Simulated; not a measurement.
# AgCl: pressure against volume scale

Results calculated with an electronic-structure code, not measured. Periodic Kohn-Sham DFT of a crystal at fixed atoms, scaled to volume_scale times the given cell; pressure positive in compression, energy less spherical unpolarised free atoms, largest_vzz the field gradient of largest size among the nuclei.

The cell before it is scaled or strained (space group Cmcm, No. 63):
```
cell vectors (Å)
   1.8709    -5.5566     0.0000
   1.8709     5.5566     0.0000
   0.0000     0.0000     3.9240
atoms (fractions of the cell vectors)
Ag  0.39656  0.60344  0.75000
Ag  0.60344  0.39656  0.25000
Cl  0.86545  0.13455  0.25000
Cl  0.13455  0.86545  0.75000
```

Settings of every row: method frozen-core PAW; functional PBEsol; relativity scalar; k mesh 9x9x8; filling fermi-dirac; smearing width 0.03 eV; wave cutoff 420 eV; paw set soft_2.

Atom start moment: 0 on all atoms.

Limits: PAW files made with PBE; field gradient without spin-orbit coupling on heavy atoms; small gap, it may come from the mesh; the cell comes from a prototype or a list of computed structures and needn't be the stable phase.

```csv
row,volume scale,V (Å³/atom),pressure (GPa),largest V_zz (1e21 V/m^2)
1,0.94,19.173,0.568,-5.635
2,0.98,19.989,?,?
3,1,20.397,-2.89,-5.623
4,1.01,20.601,-3.341,-5.621
5,1.04,21.213,-4.524,-5.611
```

Question: what pressure should row 2 give?

Worked fit of pressure. Take u = (V_r/V)^(2/3) − 1 with V_r = 20.499 Å³ an atom, which is twice the finite (Eulerian) strain; such expansions in the strain, on which the Birch-Murnaghan equation of state is built, carry the rest volume and the bulk modulus. The shown rows have u = 0.04559, 0.00333, -0.0033, -0.02257. Least squares give pressure = −3.1196 + 68.395 × u + 273.97 × u² GPa; a straight line predicts inner rows, each left out in turn, worse (root mean square 0.18 against 0.0026 GPa). The rows lie off it by 0.000, -0.001, 0.001, 0.000. The pressure vanishes at u = 0.0394, or V = 19.34 Å³ an atom, and there the bulk modulus at fixed shape and fractions is B = −V dP/dV = (2/3)(1 + u) dP/du = 62.4 GPa. Letting shape and atoms relax would as a rule lower it, by much in layered, chain or molecular crystals. The withheld row has u = 0.01694, so the fit gives −3.1196 + 68.395 × (0.01694) + 273.97 × (0.01694)² = -1.882 GPa.

The calculation gave -1.888 GPa. The fit lies 0.006 GPa (0.12 % of the column's range) above it; its largest miss of a shown row is 0.001 GPa.

The other values of row 2: largest V_zz -5.628 1e21 V/m^2.

Time and hardware: 5 timed runs behind this (inputs of 4 atoms) took 16 to 42 s of wall time each (median 18 s), on one thread of Arm Neoverse V1 or Intel Xeon Platinum 8375C (Ice Lake). Launch command: `dft run input.yaml --threads 1 --pin off --max-ram 6144MiB --backend cpu --events-out ev --progress --plain --runs-dir out`. The hosts were shared, so the times are rough. The program was a development build.
